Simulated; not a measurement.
Below is a relaxed structure of Sn4P3. It was relaxed at this level from a Materials Project cell.

Level of theory: DFT PBE, scalar-relativistic, plane waves, PAW. Cutoff 420 eV, Γ-centred mesh, Gaussian smearing, no spin polarisation.

```yaml
crystal:
  lattice:
    - [2.00549, 1.15787, 12.01129]
    - [-2.00549, 1.15787, 12.01129]
    - [0.00000, -2.31574, 12.01129]
  atoms:
    - { symbol: Sn, position: [0.71015, 0.71015, 0.71015] }
    - { symbol: Sn, position: [0.28985, 0.28985, 0.28985] }
    - { symbol: Sn, position: [0.86698, 0.86698, 0.86698] }
    - { symbol: Sn, position: [0.13302, 0.13302, 0.13302] }
    - { symbol: P, position: [0.00000, 0.00000, 0.00000] }
    - { symbol: P, position: [0.57142, 0.57142, 0.57142] }
    - { symbol: P, position: [0.42858, 0.42858, 0.42858] }
```

The zero of energy is the elements' standard structures at the same level; no fitted shifts are applied. The references include grey tin and black phosphorus.

Task: Find its symmetry and describe it.

Result: R-3m (No. 166). Conventional cell: a = 4.011 Å, c = 36.034 Å. Sn on its first site is surrounded by 3 P at 2.80 Å and 3 P at 2.97 Å; Sn on its second site has 3 P at 2.69 Å; around P on a site of symmetry -3m lie 6 Sn at 2.80 Å; P on a site of symmetry 3m is surrounded by 3 Sn at 2.69 Å and 3 Sn at 2.97 Å.

Task: How far does it lie from the elements in energy?

Result: −0.05 eV/atom. It lies below the elements, which doesn't yet make it stable against other compounds or structures.

Task: Is it a metal?

Result: Yes, bands cross the Fermi level on the 12×12×12 mesh.

The last run used a 12×12×12 mesh for its 7-atom cell and Gaussian smearing of 0.10 eV. An odd number of electrons in the primitive cell allows no gap without spin; a larger cell or a magnetic state could open one. The cell is a metal run without spin; a magnetic state may lie lower. The reference form of P is held partly by dispersion forces, which this level lacks. A structure relaxed within its symmetry needn't be a true minimum.

Wall-clock times with 7 atoms in the input, where recorded: PBE single point, 29 s; PBE cell relaxation, 12 min. They ran on one thread of Intel Xeon at 2.7 GHz. Launch command: `dft run input.yaml --threads 1 --pin off --max-ram 2560MiB --backend cpu --events-out ev --progress --plain --runs-dir out`. Each time covers all that its run computed. The hosts were shared with other jobs. The program was a development build.
